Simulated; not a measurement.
CuPd: course of a relaxation

Method: DFT r2SCAN, scalar-relativistic, plane waves, PAW. Settings: 500 eV cutoff, 18×18×18 k-mesh, Gaussian smearing of 0.10 eV, no spin polarisation.

What was changed: uniaxial strain along c, with a, b and atoms relaxed: +1.0 %.

Command:

```bash
dft run input.yaml --threads 1 --pin off --max-ram 2560MiB --backend cpu --events-out ev --progress --plain --runs-dir out
```

Input:

```yaml
crystal:
  lattice:
    - [2.9723866913, 0.0, 0.0]
    - [0.0, 2.9723866913, 0.0]
    - [0.0, 0.0, 3.0096346448]
  atoms:
    - { symbol: Cu, position: [0.0, 0.0, 0.0] }
    - { symbol: Pd, position: [0.5, 0.5, 0.5] }
basis:
  ecutwfc: 500
kpoints:
  mp_grid: { grid: [18, 18, 18] }
hamiltonian:
  xc: r2scan
scf:
  occupations: { method: gaussian, width: 0.1 }
output:
  forces: true
  stress: true
  eigenvalues: true
  write_density: true
  write_potential: true
  elf: true
  volumetric_format: npy
relax:
  adjacent_minimum: "off"
  f_tol: 0.008
  max_steps: 40
  cell: { stress_tol: 0.015, fix: [c, angles] }
```

F is the free energy. Steps run on the plane waves of an earlier cell, but the last one, and at times one on the way, on a freshly chosen basis, so a repeated geometry can differ a little in energy. The held parts of the cell keep their stress, so P needn't end at zero.

Steps:

```json
{"step": "1", "F − F(1) (eV)": "0.0000", "largest force component (eV/Å)": "0.000", "V (Å³/atom)": "13.295", "P (GPa)": "-0.82"}
{"step": "2", "F − F(1) (eV)": "-0.0004", "largest force component (eV/Å)": "0.000", "V (Å³/atom)": "13.248", "P (GPa)": "-0.21"}
{"step": "3", "F − F(1) (eV)": "-0.0004", "largest force component (eV/Å)": "0.000", "V (Å³/atom)": "13.243", "P (GPa)": "-0.14"}
{"step": "4", "F − F(1) (eV)": "-0.0002", "largest force component (eV/Å)": "0.000", "V (Å³/atom)": "13.243", "P (GPa)": "-0.15"}
```

Relaxed structure:

```
CELL_PARAMETERS angstrom
2.96655 0.00000 0.00000
0.00000 2.96655 0.00000
0.00000 0.00000 3.00963
ATOMIC_POSITIONS crystal
Cu 0.00000 0.00000 0.00000
Pd 0.50000 0.50000 0.50000
```

The structure is tetragonal, space group P4/mmm (No. 123). The conventional cell has a = 2.967 Å, b = 2.967 Å, c = 3.010 Å, α = 90.00°, β = 90.00°, γ = 90.00°. Cu (site symmetry 4/mmm) is surrounded by 8 Pd at 2.58 Å and 6 Cu at 2.97 to 3.01 Å. Around Pd (site symmetry 4/mmm) lie 8 Cu at 2.58 Å and 6 Pd at 2.97 to 3.01 Å.

The run converged. Time: 4.9 min on 1 thread of Arm Neoverse N1, on a shared host, peak memory 0.68 GiB.